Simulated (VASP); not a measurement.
Runs of VASP 6.6.1 on CsI. It takes space group Pm-3m (No. 221, cubic). The conventional cell has a = 4.567 Å, b = 4.567 Å, c = 4.567 Å, α = 90.00°, β = 90.00°, γ = 90.00°. Cs (site symmetry m-3m) has 8 I at 3.95 Å as nearest neighbours. I (site symmetry m-3m) has 8 Cs at 3.95 Å as nearest neighbours. 

```tsv
task	level	potentials or basis	spin	cell	k mesh	cutoff (eV)	smearing	other keys	gap on the mesh (eV)	pressure (GPa)
single point	PBEsol+D3	VASP PAW PBE potentials, release 64 (Cs_sv, I)	off	volume scaled by 1.15	6 × 6 × 6	500	gaussian 0.01 eV	PREC = Normal; ALGO = All	3.33	-1.4
single point	rev-vdW-DF2	VASP PAW PBE potentials, release 64 (Cs_sv, I)	collinear, random start, SOC	as given	5 × 5 × 5	520	fermi-dirac 0.05 eV	-	-	(a)
electrostatic potential	r2SCAN	VASP PAW PBE potentials, release 54 (Cs_sv, I)	off	as given	6 × 6 × 6	500	tetrahedron	-	4.60	(b)
relaxation of cell and atoms	RPBE	VASP PAW PBE potentials, release 64 (Cs_sv_GW, I_GW)	SOC, no magnetisation	relaxed from: volume scaled by 0.92	5 × 5 × 5	680	tetrahedron	-	-	0.1
```

Estimate the missing entries.

(a) -0.2; (b) 0.4.

Caveats: the PAW data sets were made with another functional, which shifts forces and pressure a little; spin-orbit coupling is left out, which moves the levels of the heavy elements (some runs).

A k mesh can miss the band edges, and rows without SOC leave out spin-orbit coupling on Cs, I.

Run times: 4 timed runs behind this (inputs of 2 atoms) took 16 s to 5.8 min of wall time each, on one MPI rank of Intel Xeon 6975P-C (Granite Rapids). Of these: PBEsol+D3 single point, 16 s; rev-vdW-DF2 single point with spin-orbit coupling, 5.1 min; RPBE cell relaxation with spin-orbit coupling, 5.8 min. The times give a sense of scale, and aren't a controlled comparison. The hosts were shared with other jobs, which can slow a run.
